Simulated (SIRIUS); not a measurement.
Runs of SIRIUS 7.12.0 on GaSb. The structure is cubic, space group F-43m (No. 216). The conventional cell has a = 6.118 Å, b = 6.118 Å, c = 6.118 Å, α = 90.00°, β = 90.00°, γ = 90.00°. Sb (site symmetry -43m) is surrounded by 4 Ga at 2.65 Å. Ga (site symmetry -43m) has 4 Sb at 2.65 Å as nearest neighbours. 

```tsv
task	level	potentials or basis	cell	cutoff (eV)	smearing	muffin tin radii	basis cutoff (gk_cutoff)	valence relativity	local orbitals (radial functions)	coordinate units	gap on the mesh (eV)	V0 of scaled cells (Å³/atom)	B0 (GPa)
equation of state	PBEsol	all-electron FP-LAPW, apw+lo standard	as given	175	fermi-dirac 0.02 eV	Ga 2.34, Sb 2.48 bohr	3.59 1/bohr	iora	Ga 14, Sb 14	scaled	-	28.53	(a)
equation of state	LDA	all-electron FP-LAPW, apw+lo standard	as given	175	fermi-dirac 0.05 eV	Ga 2.34, Sb 2.48 bohr	3.59 1/bohr	iora	Ga 14, Sb 14	-	-	27.65	53
single point	LDA-VWN	all-electron FP-LAPW (ZORA valence), apw+lo lean	as given	168	methfessel-paxton 0.02 eV	Ga 2.39, Sb 2.54 bohr	3.51 1/bohr	zora	Ga 10, Sb 10	A	none	-	-
single point	PW91	all-electron FP-LAPW, apw+lo standard	as given	168	methfessel-paxton 0.05 eV	Ga 2.39, Sb 2.54 bohr	3.51 1/bohr	iora	Ga 14, Sb 14	scaled	none	-	-
single point	AM05	all-electron FP-LAPW (no relativity for the valence), apw+lo lean	atoms moved at random	178	fermi-dirac 0.05 eV	Ga 2.32, Sb 2.46 bohr	3.62 1/bohr	none	Ga 10, Sb 10	lattice	0.49	-	-
```

Alike in all rows: no spin polarisation; k mesh 8 × 8 × 8.

Q: Estimate the missing entries.

A: (a) 51.

Caveats: the basis is light, so values aren't converged (some runs); this crystal is a semiconductor, whose small gap the functional closes, so the metal is an error of the method (some runs); relativity is left out for the valence states, which matters for the heavier elements (some runs); spin-orbit coupling is left out, which moves the levels of the heavy elements (some runs).

A k mesh can miss the band edges, and the runs leave out spin-orbit coupling on Ga, Sb.

A gap of «none» marks a metal or a gap under the smearing width.

Wall-clock times with 2 atoms in the input: LDA-VWN single point, 52 s; PW91 single point, 60 s; AM05 single point, 4.5 min; LDA equation of state, 6.6 min; PBEsol equation of state, 8.5 min. They ran on one thread of Arm Neoverse V1 or Arm Neoverse V2. This isn't a like-for-like benchmark. The hosts were shared with other jobs.
